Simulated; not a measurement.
MgBr2:

```
Br Mg
1.0
     3.81000    0.00000    0.00000
    -1.90500    3.29956    0.00000
     0.00000    0.00000    6.26000
Br Mg
2 1
Cartesian
  1.9050 1.0999 4.6950
  0.0000 2.1997 1.5650
  0.0000 0.0000 0.0000
```

Program: an electronic-structure code. Alike in all runs: potentials or basis built-in PAW; no spin polarisation; cell as given.

Question: Order these runs on this cell by their band gap on the k mesh, lowest first.
A. level PBEsol; k mesh 8 × 8 × 5; cutoff (eV) 420; smearing fermi-dirac 0.05 eV; points for each segment of the path 14
B. level r2SCAN; k mesh 12 × 12 × 4; cutoff (eV) 500; smearing fixed; level r2scan; run kind scf
C. level LDA; k mesh 8 × 8 × 5; cutoff (eV) 420; smearing gaussian 0.05 eV
D. level HSE06; k mesh 6 × 6 × 4; cutoff (eV) 420; smearing fixed; level hse06; run kind scf
E. level PBE0; k mesh 6 × 6 × 4; cutoff (eV) 420; smearing fixed; level pbe0; run kind scf

Answer: C (3.93 eV), A (4.12 eV), B (5.11 eV), D (5.48 eV), E (6.18 eV).

Caveats: odd divisions of the mesh miss points on the zone boundary, where band edges often lie, so the gap on the mesh can be too wide (some runs).

A k mesh can miss the band edges.

Not every run made on this cell is shown here.

Run times: 5 timed runs behind this (inputs of 3 atoms) took 1.5 to 37 s of wall time each (median 11 s), on 1 to 2 threads of various AMD EPYC, Arm Neoverse and Intel Xeon processors, plus one NVIDIA H100 GPU for 2 of the runs. The hosts were shared, and the program was a development build.
